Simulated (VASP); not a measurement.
NiTe (Imgreite) under changes of volume

One of the cells (18.513 Å³/atom); the others are scaled copies at fixed shape and fractional positions:

```
Te Ni
1.0
     3.98321    0.00000    0.00000
    -1.99160    3.44956    0.00000
     0.00000    0.00000    5.38946
Te Ni
2 2
Direct
  0.66667 0.33333 0.75000
  0.33333 0.66667 0.25000
  0.00000 0.00000 0.50000
  0.00000 0.00000 0.00000
```

* Program: VASP 6.6.1
* Functional: PBE
* Potentials or basis: VASP PAW PBE potentials, release 64 (Te, Ni)
* Cutoff: 520 eV
* k mesh: 8 × 8 × 5
* Occupations: fermi-dirac, width 0.05 eV
* Spin: collinear spin, ferromagnetic start
* Starting moments: [0.0, 0.0, 1.0, 1.0] μB

```tsv
volume (Å³/atom)	energy over the lowest point (meV/atom)	pressure (GPa)
17.061	?	?
17.424	27.75	7.9
17.787	12.90	5.2
18.513	0.00	0.7
18.876	0.76	-1.3
19.239	5.64	-3.0
```

Problem. What does the run at 17.061 Å³/atom give?

Solution. Energy over the lowest point 49.11 meV/atom; pressure 11.0 GPa.

Worked out: A Birch-Murnaghan fit of order 3 (a polynomial in V^(-2/3)) to the other rows has its minimum at 18.63 Å³/atom with B0 = V·E''(V) = 101 GPa and B' = 4.9 at fixed shape and positions, which overstates the stiffness. It gives 49.12 meV/atom at 17.061 Å³/atom, against the run's 49.11, and -dE/dV = 11.0 GPa, against 11.0.

Energies are extrapolated to zero smearing.

Cost: 6 timed runs behind this (PBE equation of state; inputs of 4 atoms) took 91 s to 1.8 min of wall time each (median 98 s), on one MPI rank of Intel Xeon 6975P-C (Granite Rapids). Launch command: `mpirun -np 1 vasp_std > vasp.out`. The hosts were shared with other jobs, which can slow a run.
